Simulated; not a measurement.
Starting structure, O put at a top C site (C, P-3m1 (No. 164), (0 0 1) face):

```
C O
1.0
     2.46527    0.00000    0.00000
    -1.23263    2.13498    0.00000
     0.00000    0.00000   46.32769
C O
8 1
Direct
  0.00000 0.00000 0.18349
  0.33333 0.66667 0.18348
  0.00000 0.00000 0.25697
  0.66667 0.33333 0.25698
  0.33333 0.66667 0.69985
  0.00000 0.00000 0.69986
  0.00000 0.00000 0.77334
  0.66667 0.33333 0.77335
  0.66667 0.33333 0.80444
```

Theory: DFT PBE+D3(BJ), scalar-relativistic, plane waves, PAW. Cutoff 420 eV; k points 12×12×1 on the computed 9-atom cell (Γ-centred); Gaussian smearing, width 0.10 eV; no spin polarisation. A dipole correction removes the field between periodic images along c.

Atoms 1, 2, 3, 4 (counted from 1) are held. The cell is fixed. Force threshold 0.03 eV/Å.

| step | E − E_final (eV) | largest force (eV/Å) |
| --- | --- | --- |
| 1 | 0.502 | 2.972 |
| 2 | 0.323 | 2.141 |
| 3 | 0.037 | 1.050 |
| 4 | 0.004 | 0.368 |
| 5 | 0.000 | 0.050 |
| 6 | 0.000 | 0.035 |
| 7 | 0.000 | 0.006 |

Problem. What is the final structure?

Solution.
```
C O
1.0
     2.46527    0.00000    0.00000
    -1.23263    2.13498    0.00000
     0.00000    0.00000   46.32769
C O
8 1
Direct
  0.00000 0.00000 0.18349
  0.33333 0.66667 0.18348
  0.00000 0.00000 0.25697
  0.66667 0.33333 0.25698
  0.33333 0.66667 0.70157
  0.00000 0.00000 0.70167
  0.00000 0.00000 0.76777
  0.66667 0.33333 0.77558
  0.66667 0.33333 0.80541
```

The end is the local minimum or symmetric point that this start leads to.

Spin polarisation was left out, and a magnetic state may lie lower.

The reference crystal is a form of C, which isn't its usual structure.

Cost: 1 run of about 3.1 core-minutes, on Intel Xeon Processor @ 2.70GHz (shared hosts).